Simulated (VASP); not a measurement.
Crystal: Cu2O (Cuprite).

```xyz
6
Lattice="4.2600 0.0000 0.0000 0.0000 4.2600 0.0000 0.0000 0.0000 4.2600" Properties=species:S:1:pos:R:3 pbc="T T T"
Cu    3.1950    1.0650    3.1950
Cu    3.1950    3.1950    1.0650
Cu    1.0650    3.1950    3.1950
Cu    1.0650    1.0650    1.0650
O     2.1300    2.1300    2.1300
O     0.0000    0.0000    0.0000
```

```yaml
Program: VASP 6.6.1
Task: relaxation of cell and atoms
Functional: PBE
Potentials_or_basis: VASP PAW PBE potentials, release 64 (Cu, O)
Cutoff: 600 eV
k_mesh: 6 × 6 × 6
Occupations: fermi-dirac, width 0.05 eV
Spin: no spin polarisation
```

At the start: pressure 4.0 GPa; volume 12.88 Å³/atom.

Problem. Where does the relaxation end?

Solution. Over 3 steps the energy falls by 5.3 meV/atom and the volume is 13.32 Å³/atom (+3.4 %); space group Pn-3m (No. 224, to 0.05 Å).

Step by step:
| step | energy change (eV) | largest force (eV/Å) | pressure (GPa) | volume (Å³) |
| --- | --- | --- | --- | --- |
| 1 | 0.0000 | 0.0000 | 3.99 | 77.31 |
| 2 | -0.0271 | 0.0000 | -1.42 | 80.95 |
| 3 | -0.0315 | 0.0000 | 0.03 | 79.92 |

Final structure:
```yaml
crystal:
  lattice:
    - [4.30745, 0.00000, 0.00000]
    - [0.00000, 4.30745, 0.00000]
    - [0.00000, 0.00000, 4.30745]
  atoms:
    - { symbol: Cu, position: [0.75000, 0.25000, 0.75000] }
    - { symbol: Cu, position: [0.75000, 0.75000, 0.25000] }
    - { symbol: Cu, position: [0.25000, 0.75000, 0.75000] }
    - { symbol: Cu, position: [0.25000, 0.25000, 0.25000] }
    - { symbol: O, position: [0.50000, 0.50000, 0.50000] }
    - { symbol: O, position: [0.00000, 0.00000, 0.00000] }
```

The PBE cell relaxation behind this (6 atoms in its input) took 2.6 min of wall time on one MPI rank of Intel Xeon Platinum 8559C (Emerald Rapids). The command was `mpirun -np 1 vasp_std > vasp.out`. The host was shared, so the time is rough.
